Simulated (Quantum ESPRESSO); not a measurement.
Ga2AsP under changes of volume

One of the cells (21.461 Å³/atom); the others are scaled copies at fixed shape and fractional positions:

```
As Ga P
1.0
     1.96511    1.13456    6.41726
    -1.96511    1.13456    6.41726
     0.00000   -2.26911    6.41726
As Ga P
1 2 1
Direct
  0.87507 0.87507 0.87507
  0.49751 0.49751 0.49751
  0.00244 0.00244 0.00244
  0.37498 0.37498 0.37498
```

The cell comes from a database or a generator and needn't be the stable form of this composition.

* Program: Quantum ESPRESSO 7.5
* Functional: PBEsol
* Potentials or basis: GBRV 1.5 PBEsol
* Cutoff: 762 eV
* Density cutoff: 6095 eV
* k mesh: 8 × 8 × 8
* Occupations: fermi-dirac, width 0.05 eV
* Spin: no spin polarisation

```tsv
volume (Å³/atom)	energy over the lowest point (meV/atom)	pressure (GPa)	gap on the mesh (eV)
20.174	18.77	5.1	1.20
20.603	7.61	3.1	1.17
21.032	1.53	1.3	1.06
21.461	0.00	-0.3	0.93
21.890	?	?	?
22.320	8.68	-3.0	0.65
22.749	18.08	-4.1	0.51
```

Problem. What does the run at 21.890 Å³/atom give?

Solution. Energy over the lowest point 2.53 meV/atom; pressure -1.7 GPa; gap on the mesh 0.79 eV.

Worked out: A Birch-Murnaghan fit of order 3 (a polynomial in V^(-2/3)) to the other rows has its minimum at 21.40 Å³/atom with B0 = V·E''(V) = 77 GPa and B' = 4.6 at fixed shape and positions, which overstates the stiffness. It gives 2.52 meV/atom at 21.890 Å³/atom, against the run's 2.53, and -dE/dV = -1.6 GPa, against -1.7. A parabola through the other rows of the gap, of slope -7.12 eV per unit of ln V there, gives 0.81 eV, against the run's 0.79.

Energies are extrapolated to zero smearing.

A mesh can miss the band edges. Spin-orbit coupling on As, Ga is left out.

Time and hardware: 7 timed runs behind this (PBEsol single point; inputs of 4 atoms) took 2.7 to 3.3 min of wall time each (median 3.2 min), on 2 MPI ranks of Intel Xeon 6975P-C (Granite Rapids). Launch command: `OMP_NUM_THREADS=1 mpirun -n 2 pw.x -nk 2 -in pw.in > pw.out`. The hosts were shared with other jobs, which can slow a run.
